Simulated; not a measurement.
# Run on NaCrO2 (R-3m) — total moment held at 2.7 μB

The calculation used DFT, PBE, all-electron LAPW, scalar-relativistic.

Command: `dft run input.yaml --threads 2 --pin off --max-ram 6144MiB --backend cpu --events-out ev --progress --plain --runs-dir out`

```yaml
crystal:
  lattice:
    - [1.4954021916, 0.8633708578, 5.2541103959]
    - [-1.4954021916, 0.8633708578, 5.2541103959]
    - [0.0, -1.7267417157, 5.2541103959]
  atoms:
    - { symbol: Na, position: [0.5, 0.5, 0.5] }
    - { symbol: Cr, position: [0.0, 0.0, 0.0], spin: 2.7 }
    - { symbol: O, position: [0.26719628, 0.26719628, 0.26719628] }
    - { symbol: O, position: [0.73280372, 0.73280372, 0.73280372] }
magnetization:
  spin_polarized: true
  initial_magnetization: 2.7
  spin_locking: { lock_magnetization: hard }
kpoints:
  mp_grid: { grid: [11, 11, 11] }
scf:
  occupations: { method: fermi_dirac, width: 0.05 }
  lower_state_search: "off"
hamiltonian:
  xc: pbe
  pseudopotentials: { kind: all_electron, lapw: { basis_error: 0.001 } }
output:
  forces: true
  stress: true
  eigenvalues: false
```

Log:

```
settings of this run that can trade accuracy for cost: output.eigenvalues: false. Do not mix this run's numbers with those of runs without the same settings; the input reference describes each key
LAPW: plane waves up to 10.198 Å⁻¹, error target 1.0e-3 eV per atom; small_component_spin mean_spin; O in spheres of 0.922 Å, 8 of its electrons in bands, Dirac shells []; Na in spheres of 1.095 Å, 9 of its electrons in bands, Dirac shells []; Cr in spheres of 1.095 Å, 20 of its electrons in bands, Dirac shells [] (how accurate: hamiltonian.pseudopotentials.lapw.basis_error, Limitations)
Engine: dft
Pseudopotentials: kind: all_electron
Pseudopotential: Na, LAPW, valence charge 9, lapw/all_electron/scalar/gaussian/Na, Koelling and Harmon's equation, gaussian nucleus
Pseudopotential: Cr, LAPW, valence charge 20, lapw/all_electron/scalar/gaussian/Cr, Koelling and Harmon's equation, gaussian nucleus
Pseudopotential: O, LAPW, valence charge 8, lapw/all_electron/scalar/gaussian/O, Koelling and Harmon's equation, gaussian nucleus
Functional definition: PBE
  parameter kappa = 0.804
  parameter beta = 0.06672455060314922
  exchange = pbe_x(kappa = kappa, mu = beta*pi^2/3)
  correlation = pbe_c(beta = beta)
Crystal: 4 atoms, lattice volume = 40.701 Å³
Basis set: ecut = 396.2111652907887 eV, 707 PW (Γ), FFT grids on a1−a3, a2−a3, a3, exchange–correlation at level 2
Bands: 29, of which v1, the nominal top of the filled ones, is band 23 counted from 1 (22 counted from 0)
Symmetry: 12 space group operations
Space group: R-3m (ITA 166), of the structure as read, at distance tolerance 3.4e-5 Å
Magnetic group: BNS 166.97 (UNI 1327), of the structure as read, at distance tolerance 3.4e-5 Å
k-points: 146 of 1331
Non-local potential: Na, projectors of the file, none
Non-local potential: Cr, projectors of the file, none
Non-local potential: O, projectors of the file, none
Initial density: superposition of atomic densities (chi_scale 0.1, normalization cell, long waves kept (reshape's long-wave potential 0.10 eV rms))
Starting moments: Σ|m| = 2.7 μB on 1 of 4 sites
Initial wavefunctions: plane waves of lowest kinetic energy (no species holds an atomic orbital)
Functional: x = pbe(κ = 0.804, μ = 0.2195149727645171), c = pbe(β = 0.06672455060314922)
iter 1 solved again at ethr=2.82e-2 eV; its pass at ethr=1.00e-1 eV (dr2=1.27e1 eV) is discarded
SCF iter   1: F=—  HF=-37120.953804 eV  |F-HF|=—  |Δ(HF+E_count)|=         —  Δρ=8.21e-2 (↑8.03e-2 ↓8.21e-2)  dr2=1.27e1  dr2_m=3.73e-2  M=2.700 μB ∫|m|=2.706 μB  β_m=0.30  ethr=2.82e-2  ⟨swp⟩=2.0  Hψ=52629  notcnv=0
preconditioner: auto → Kerker (q_TF=auto, 2.774 Å⁻¹)  [metal: Δε(μ)=0.003 eV  Ē_g=16.619 eV  σ=0.050 eV  W_gap=0.02  n_scr=16 (ndim 8)  ℏωp=29.1 eV  f_vac=0.000  D(μ)=2.77/eV (n_scr^D=28)]
spin=Collinear: Kerker preconditioning applied to the charge; magnetization (m = ρ↑ − ρ↓) channel mixes plain (no charge-response kernel on spin).
[...]
the basis was enlarged: its passes take 1.3 MiB over the memory plan, 2 of 2 planned eigensolver slots
[...]
SCF iter   9: F=—  HF=-37115.062007 eV  |F-HF|=—  |Δ(HF+E_count)|=   4.40e-6  Δρ=6.26e-5 (↑4.92e-5 ↓6.26e-5)  dr2=6.91e-6  dr2_m=6.40e-8  M=2.700 μB ∫|m|=2.746 μB  β_m=0.92  ethr=1.03e-7  ⟨swp⟩=2.8  Hψ=24949  notcnv=0
SCF iter  10: F=—  HF=-37115.062006 eV  |F-HF|=—  |Δ(HF+E_count)|=   3.10e-7  Δρ=2.20e-5 (↑1.75e-5 ↓2.20e-5)  dr2=8.38e-7  dr2_m=1.16e-8  M=2.700 μB ∫|m|=2.746 μB  β_m=0.95  ethr=1.54e-8  ⟨swp⟩=2.4  Hψ=24658  notcnv=0
SCF iter  11: F=—  HF=-37115.062007 eV  |F-HF|=—  |Δ(HF+E_count)|=   4.03e-7  Δρ=9.90e-6 (↑9.90e-6 ↓8.87e-6)  dr2=1.81e-7  dr2_m=1.53e-10  M=2.700 μB ∫|m|=2.745 μB  β_m=0.83  ethr=1.86e-9  ⟨swp⟩=3.0  Hψ=26090  notcnv=0
SCF iter  12: F=-37115.062007 eV  HF=-37115.062007 eV  |F-HF|=4.55e-9  |Δ(HF+E_count)|=   8.31e-8  Δρ=2.56e-6 (↑2.56e-6 ↓2.45e-6)  dr2=1.34e-8  dr2_m=2.83e-11  M=2.700 μB ∫|m|=2.745 μB  ethr=4.02e-10  ⟨swp⟩=2.0  Hψ=24520  notcnv=0
SCF 1 converged in 12 iterations: F = -37115.062007 eV  dr2 = 1.34e-8
SCF converged after 12 iterations
Stability checked in part: among states of this total moment the steps that led to this state did not find it unstable. No probe was made; neither looks for a lower state of another moment (fixed_total_moment; see scf.lower_state_search)
Magnetization: 2.7000 μB (23.8500 up, 21.1500 down)
Absolute magnetization: 2.7454 μB (∫|ρ↑−ρ↓|)
Spin contamination: 0.0191 ħ² per cell (⟨S²⟩ above its minimum at these occupations)
Per-site moments (μB) at R_I (Å): [(-0.0004544146739231536, 1.0951265364029514), (2.4420612548374727, 1.0951265364029514), (0.016280374247595653, 0.921898292587484), (0.016280374247595653, 0.921898292587484)]
Free energy (F): -37115.062007 eV
Harris-Foulkes:  -37115.062007 eV  (|F-HF|=4.55e-9)
Internal energy: -37115.039164 eV  (E = F + TS)
E sigma→0 (E₀):  -37115.050585 eV
Entropy (-TS):   -0.022843 eV (-5.711 meV/atom)
Fermi energy:    11.444302 (↑ 10.744275, ↓ 12.144329) eV
--- Per-component energies (eV) ---
  E_band       = -5665.561040
  E_kinetic    = 37446.246528
  E_xc         = -2188.185694
  E_electrostatic = -72373.099997  (all electrons and nuclei)
  E_smearing   = -0.022843  (= −TS)
  E_closure    = 0.000000  (closes the sum)
  E_atoms      = -37086.820604  (free atoms, spherical and without spin; not in F)
  Σ components = -37115.062007   (vs F -37115.062007, Δ=0.00e0)
  Basis errors (estimates in eV, not in F): energy 3.7e-4 per atom: plane waves 3.2e-4 (1.8e-4 summed), levels above the bands 1.7e-70, relativity 6.6e-8, radial functions 4.8e-5, core shells 2.9e-7; eigenvalues (radial functions only) 8.9e-6; not estimated: angular momenta, meshes, grids; target (lapw.basis_error) 1.0e-3; muffin-tin radii O 0.922 Å, Na 1.095 Å, Cr 1.095 Å
--- Forces (eV/Å), atoms counted from 1 ---
  atom   1  Na     0.00000000     0.00000000     0.00000000
  atom   2  Cr     0.00000000     0.00000000     0.00000000
  atom   3  O      0.00000000    -0.00000000     0.01647050
  atom   4  O      0.00000000     0.00000000    -0.01647050
  max |Σ_I F_I| component: 2.63e-31 eV/Å
--- Stress (GPa, compression-positive) ---
        2.272502       0.000000       0.000000
        0.000000       2.272502      -0.000000
        0.000000      -0.000000       3.753001
  P = ⅓ Tr σ = 2.7660 GPa (27.660 kbar)
settings of this run that can trade accuracy for cost: output.eigenvalues: false. Do not mix this run's numbers with those of runs without the same settings; the input reference describes each key
```

Site moments (μB): Na1 0.00, Cr2 2.44, O3 0.02, O4 0.02. Cell moment 2.70 μB.

The magnetic group in the log treats spin as a scalar label, without spin–orbit coupling.

The runs typed with the search for lower states off end where their start leads. These are results for the start and cell typed. The real compound can order otherwise, in a larger cell, or not at all, since semilocal functionals at zero temperature often overstate magnetism.

It took 74 s on 2 threads of Arm Neoverse V2, on a shared host, peak memory 1.3 GiB.
